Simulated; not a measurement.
## WO3: ideal shear of a crystal plane

Computed with DFT PBEsol, scalar-relativistic, plane waves, PAW. Settings: plane waves to 420 eV, k-mesh 6×8×3 (Γ-centred), Gaussian smearing 0.05 eV. Spin–orbit coupling is left out, which can shift energies with elements as heavy as these. No spin polarisation. Energies are free energies at this smearing, counted from the undisturbed cell; pressure is positive in compression.

Zero of the scan (relaxed at this level; this form isn't the usual structure):

```yaml
crystal:
  lattice:
    - [0.00000, -5.31465, 0.00000]
    - [0.00000, 0.00000, -3.93293]
    - [10.62930, 0.00000, 0.00000]
  atoms:
    - { symbol: W, position: [0.00000, 0.06442, 0.18750] }
    - { symbol: W, position: [0.00000, 0.06442, 0.68750] }
    - { symbol: W, position: [0.50000, 0.93558, 0.93750] }
    - { symbol: W, position: [0.50000, 0.93558, 0.43750] }
    - { symbol: O, position: [0.25000, 0.00000, 0.06250] }
    - { symbol: O, position: [0.25000, 0.00000, 0.56250] }
    - { symbol: O, position: [0.25000, 0.00000, 0.31250] }
    - { symbol: O, position: [0.25000, 0.00000, 0.81250] }
    - { symbol: O, position: [0.75000, 0.00000, 0.31250] }
    - { symbol: O, position: [0.75000, 0.00000, 0.81250] }
    - { symbol: O, position: [0.75000, 0.00000, 0.06250] }
    - { symbol: O, position: [0.75000, 0.00000, 0.56250] }
    - { symbol: O, position: [0.00000, 0.51058, 0.18750] }
    - { symbol: O, position: [0.00000, 0.51058, 0.68750] }
    - { symbol: O, position: [0.50000, 0.48942, 0.43750] }
    - { symbol: O, position: [0.50000, 0.48942, 0.93750] }
```

The cut lies on the cell's a–b face, a (1 0 0) plane (indices in the standard cell, whose axes needn't be the Cartesian ones shown) of area 20.90 Å², between layers 1.33 Å apart. Vector c is tilted by f times 1·a + 0·b (length 5.315 Å) with the atoms' Cartesian places fixed: one unrelaxed fault a cell. The traction is dγ/du, the slope of γ against the slip u in Å. Some rows repeat others by symmetry and weren't run.

```csv
f,γ (mJ/m²),traction (GPa)
0.0000,0,0.0
0.1000,2006,79.9
0.2000,7198,81.2
0.3000,7413,-71.4
0.4000,2792,-72.4
0.5000,902,0.0
0.6000,2792,72.4
0.7000,7413,71.4
0.8000,7198,-81.2
0.9000,2006,-79.9
```

Question: Read off the first barrier and the stress needed to climb it, and compare with Frenkel's sinusoid.

Answer: The traction changes sign between f = 0.200 and 0.300, so by linear interpolation the first maximum lies at f = 0.253, a slip of 1.35 Å, with γ ≈ 8321 mJ/m², which stands in for the unstable fault energy γ_us, and the steepest sampled slope before it is 81.2 GPa. A sinusoid γ = γ_us sin²(πu/λ) with its maximum there has λ = 2.69 Å and a largest slope πγ_us/λ = 97.1 GPa (1 mJ/m² per Å = 0.01 GPa). The stand-in is too high: the stress and forces give a traction of 69.8 GPa across the line at this point, so it is no saddle, and slip that bends off the line crosses lower.

Question: Is there a metastable fault on this line?

Answer: The samples dip to a local minimum of 902 mJ/m² at f = 0.500. If it survives relaxation and slip across the line, it is a planar fault that lets a dislocation split into partials, more widely the lower its energy (an antiphase boundary, where the slip puts unlike atoms in each other's places).

The cut is rigid; relaxing the faces lowers these energies and usually the stresses.

Cost: 6 runs of about 14 core-minutes in all, on Arm Neoverse V1 (shared hosts).